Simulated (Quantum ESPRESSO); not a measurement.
# ScF3: Hubbard U from linear response under several settings

```
Sc F
1.0
     4.01245    0.00000    0.00000
     0.00000    4.01245    0.00000
     0.00000    0.00000    4.01245
Sc F
1 3
Cartesian
  0.0000 0.0000 0.0000
  0.0000 0.0000 2.0062
  0.0000 2.0062 0.0000
  2.0062 0.0000 0.0000
```

All runs used Quantum ESPRESSO 7.5; potentials GBRV 1.5 LDA; k mesh 4 × 4 × 4; given cell; no spin polarisation; cutoff 612 eV; occupations smeared at first, fixed for the response.

```csv
level,projectors,U typed (eV),q mesh,with V,state,U computed (eV)
LDA+U,ortho-atomic,0.0,2 × 2 × 2,no,insulator,Sc 3.6
LDA+U,ortho-atomic,2.0,2 × 2 × 2,no,insulator,Sc 3.6
LDA+U,ortho-atomic,4.0,2 × 2 × 2,no,insulator,Sc 3.5
LDA+U,ortho-atomic,6.0,2 × 2 × 2,no,insulator,?
LDA+U,ortho-atomic,8.0,2 × 2 × 2,no,insulator,Sc 3.2
```

Problem. What stands in the row left open?

Solution. U computed Sc 3.4 eV.

Cost: 5 timed runs behind this (inputs of 4 atoms) needed 2 to 2.2 min of wall time each (median 2 min), on 4 MPI ranks of Intel Xeon at 2.5 GHz (Skylake/Cascade Lake). The hosts were shared with other jobs.
